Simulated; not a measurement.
**BP: zone-centre modes at 15 GPa**

Method: DFT LDA, scalar-relativistic, plane waves, PAW. Settings: 420 eV plane-wave cutoff, Γ-centred 12×12×8 mesh, fixed occupations. No spin polarisation. Phonons by linear response, acoustic sum rule imposed.

The cell, relaxed at 15 GPa:
```xyz
4
Lattice="3.0801 0.0000 0.0000 -1.5400 2.6674 0.0000 0.0000 0.0000 5.1171" Properties=species:S:1:pos:R:3 pbc="T T T"
B     1.5400    0.8891    2.5623
B     0.0000    1.7783    0.0038
P     1.5400    0.8891    4.4737
P     0.0000    1.7783    1.9151
```

Other phases may be more stable at this pressure. The bands were filled as in an insulator; under compression the gap may have closed between mesh points.

Optical modes at Γ (transverse, no macroscopic field); i marks an imaginary frequency:
```tsv
frequency (cm⁻¹)	degeneracy	IR intensity of the level ((D/Å)²/amu)
207	2	0.00
556	1	0.00
844	1	0.00
849	2	0.00
871	1	4.81
880	2	9.16
```

All 9 optical modes at Γ are real: no displacement of atoms at fixed cell lowers the energy to second order. Strains and modes at other wave vectors aren't tested by this run.

```json
{
 "Electronic dielectric constant ε∞ (principal values)": "9.01, 9.01, 9.45",
 "Static dielectric constant ε0 (principal values)": "9.3, 9.3, 9.8",
 "Refractive index √ε∞, mean": "3.03",
 "Kohn–Sham gap on the mesh": "0.43 eV",
 "Cost": "2.4 min on 1 thread of Intel(R) Xeon(R) Platinum 8488C (Sapphire Rapids), with other jobs on the host, peak memory 0.99 GiB"
}
```

Born effective charges (e):
```csv
atom,Z*xx,Z*yy,Z*zz,mean
B (atom 1),-0.89,-0.89,-0.91,-0.90
P (atom 3),0.89,0.89,0.91,0.90
```

This wurtzite form isn't the usual stable structure of the compound at low pressure.